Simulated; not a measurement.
## Mg3Zn: what symmetry allows forces and stress to be

```yaml
crystal:
  lattice:
    - [4.27552, 0.00000, 0.00000]
    - [0.00000, 4.27552, 0.00000]
    - [0.00000, 0.00000, 4.27552]
  atoms:
    - { symbol: Mg, position: [0.50000, 0.50000, 0.00000] }
    - { symbol: Mg, position: [0.50000, 0.05263, 0.50000] }
    - { symbol: Mg, position: [0.00000, 0.50000, 0.50000] }
    - { symbol: Zn, position: [0.00000, 0.00000, 0.00000] }
```

The calculation used DFT PBE, scalar-relativistic, plane waves, PAW.

Plane waves to 420 eV, a k mesh through Γ of 8×8×8 on the computed 4-atom cell and Gaussian smearing (0.05 eV); no spin polarisation.

This distorted cell has space group P4mm, with 8 operations.

**Question.** Without a calculation: in which directions can each atom feel a force?

**Answer.** A force must be left unchanged by every operation that keeps its atom in place, so it lies in the space that those operations leave fixed. Atoms that the group maps onto each other feel forces of one size.
```csv
atom,site symmetry,operations at the site,equivalent to atom,allowed force (Cartesian)
Mg1,2mm.,4,1,"along (0.00, 1.00, 0.00)"
Mg2,4mm,8,2,"along (0.00, 1.00, 0.00)"
Mg3,2mm.,4,1,"along (0.00, 1.00, 0.00)"
Zn4,4mm,8,4,"along (0.00, 1.00, 0.00)"
```

That leaves 3 independent force components of 12, tied by 1 condition that the forces sum to zero, so 2 remain. A relaxation in this cell that keeps the symmetry moves the atoms in these directions alone.

**Question.** And the stress tensor?

**Answer.** It must be invariant under the point group, which leaves 2 independent components: yz, xz, xy vanish; xx = zz.

**Question.** Do the computed values obey this?

**Answer.** Yes. Forces (eV/Å):
```
Mg1  0.000  0.512  0.000
Mg2  0.000 -1.092  0.000
Mg3  0.000  0.512  0.000
Zn4  0.000  0.069  0.000
```

Stress (GPa, compression positive, xx yy zz yz xz xy): 2.30 2.08 2.30 0.00 0.00 0.00. The program imposes the same operations on density, forces and stress, so this confirms the analysis and is no independent test of the calculation.

Time and hardware: the PBE single point behind this (4 atoms in its input) took 31 s (wall time) on one thread (processor not recorded). Command: `dft run input.yaml --threads 1 --pin off --max-ram 1331MiB --backend cpu --events-out ev --progress --plain --runs-dir out`. The program was a development build.
